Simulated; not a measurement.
## MgTe: the effect of functional

MgTe:

```
Te Mg
1.0
     4.57948    0.00000    0.00000
    -2.28974    3.96595    0.00000
     0.00000    0.00000    7.42646
Te Mg
2 2
Direct
  0.66667 0.33333 0.88500
  0.33333 0.66667 0.38500
  0.66667 0.33333 0.50000
  0.33333 0.66667 0.00000
```

The cell isn't the ideal one: volume scaled by 1.04.

Alike in all runs:

```yaml
Program: an electronic-structure code
Task: single point
Potentials_or_basis: built-in PAW
k_mesh: 7 × 7 × 4
Occupations: fermi-dirac, width 0.05 eV
Spin: no spin polarisation
```

Problem. One run gave: gap on the mesh 3.08 eV; pressure 0.1 GPa; largest force 0.22 eV/Å. Which functional did it use?
A. r2SCAN
B. PBEsol
C. LDA
D. PBE

Solution. A.

```csv
functional,cutoff,gap on the mesh (eV),pressure (GPa),largest force (eV/Å)
PBEsol,420 eV (not typed: the program's choice for these potentials),2.26,-0.3,0.20
r2SCAN,500 eV (not typed: the program's choice for these potentials),3.08,0.1,0.22
LDA,420 eV (not typed: the program's choice for these potentials),2.14,-1.5,0.20
PBE,420 eV (not typed: the program's choice for these potentials),2.38,0.8,0.21
```

Caveats: odd divisions of the mesh miss points on the zone boundary, where band edges often lie, so the gap on the mesh can be too wide; spin-orbit coupling is left out, which moves the levels of the heavy elements; the PAW data sets come from PBE, with cores solved anew for the run's functional, which leaves a small shift of forces and pressure (some runs).

A k mesh can miss the band edges.

Wall time of the runs with 4 atoms in the input: PBE single point, 6.6 s; LDA single point, 7.2 s; PBEsol single point, 11 s; r2SCAN single point, 15 s. They ran on one thread of Intel Xeon at 2.3 GHz. Launch command: `dft run input.yaml --threads 1 --pin off --max-ram 3584MiB --backend cpu --events-out ev --progress --plain --runs-dir out`. This isn't a like-for-like benchmark. The hosts were shared, and the program was a development build.
